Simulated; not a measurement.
**AlAs: moving Al off its site**

AlAs, F-43m, a = 5.661 Å (as given, not relaxed at this level: -1.2 GPa). The program: LDA, PAW, 420 eV, Γ-centred 8×8×8 mesh on 2 atoms, Gaussian smearing 0.05 eV; no spin polarisation.

```
Al As
1.0
     0.00000    2.83040    2.83040
     2.83040    0.00000    2.83040
     2.83040    2.83040    0.00000
Al As
1 1
Direct
  0.00000 0.00000 0.00000
  0.75000 0.75000 0.75000
```

Atom 1 (Al) moves by x along the unit vector (0.707, -0.707, 0.000), with its periodic images; all else is held. y is the free energy of the cell over the start, F the force along the path summed over the moved atoms. Symmetry makes y even in x.

```tsv
x (Å)	y (meV)	F (eV/Å)
-0.3000	412.5	2.80
-0.1500	?	?
0.0000	0.0	0.00
0.0750	25.4	-0.68
0.1125	57.2	-1.02
0.1875	159.5	-1.71
0.2250	230.3	-2.07
0.2625	314.6	-2.43
```

Q: Fit y = c2 x² + c4 x⁴ to the energies of the other rows, give the force constant, and predict energy and force of the missing row.

A: Least squares on the rows shown. y = 4506.8 x² + 850.41 x⁴. The force constant is 2 c2 = 9.01 eV/Å² (for all images moving together, not for a lone atom). With two atoms in a cubic cell this is the optical mode at Γ without the LO field: ω = 521.5 √(2 c2/μ) = 352 cm⁻¹ for μ = 19.84 u. The force −dy/dx at the missing row is 1.36 eV/Å (computed 1.36). At x = -0.1500 the fit asked for gives 101.8 meV. The run gave 101.8 meV, the same to the digits shown.

Run times: 8 of the runs behind this (LDA single point; inputs of 2 atoms) needed 1.8 to 8.8 s of wall time each (median 8.3 s), on one thread (processor not recorded). Launch command: `dft run input.yaml --threads 1 --pin off --max-ram 1228MiB --backend cpu --events-out ev --progress --plain --runs-dir out`. The program was a development build.
